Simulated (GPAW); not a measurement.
Runs of GPAW 26.7.0 on ZrO2. The structure is cubic, space group Fm-3m (No. 225). Conventional cell: a = 5.090 Å, b = 5.090 Å, c = 5.090 Å, α = 90.00°, β = 90.00°, γ = 90.00°. Zr (site symmetry m-3m) has 8 O at 2.20 Å as nearest neighbours. Around O (site symmetry -43m) lie 4 Zr at 2.20 Å. Measurements of this composition are mostly on another form, of space group No. 14.

```tsv
task	level	potentials or basis	cell	band path	band points	gap on the mesh (eV)	pressure (GPa)	V0 of scaled cells (Å³/atom)	B0 (GPa)
band structure	LDA	the program's PAW data sets (release 1.2.1) made for this functional, pw	as given	GXWKGLUWLK,UX	80	3.30	-12.1	-	-
single point	PBE	GPAW PAW data sets (gpaw-data 1.2.1), pw	atoms moved at random, drawn with an rms of 0.05 Å	-	-	3.48	2.8	-	-
single point	PBE	GPAW PAW data sets (gpaw-data 1.2.1), pw	as given	-	-	3.41	1.7	-	-
equation of state	PBE	GPAW PAW data sets (gpaw-data 1.2.1), pw	as given	-	-	-	-	(b)	(c)
equation of state	LDA	the program's PAW data sets (release 1.2.1) made for this functional, pw	as given	-	-	-	-	10.47	(a)
```

Alike in all rows: no spin polarisation; k mesh 9 × 9 × 9; cutoff (eV) 800; smearing fermi-dirac 0.05 eV.

Problem. Fill in the values left out.

Solution. (a) 272; (b) 11.07; (c) 237.

Caveats: an odd mesh through Γ misses points on the zone boundary, where band edges often lie (some runs).

A k mesh can miss the band edges, and the runs leave out spin-orbit coupling on Zr.

Wall time of the runs with 3 atoms in the input: LDA band structure, 63 s; PBE single point (2 runs), 29 s to 4.7 min each; PBE equation of state, 3 min; LDA equation of state, 3.1 min. They ran on one thread of Arm Neoverse V2. The times give a sense of scale, and aren't a controlled comparison. The hosts were shared with other jobs.
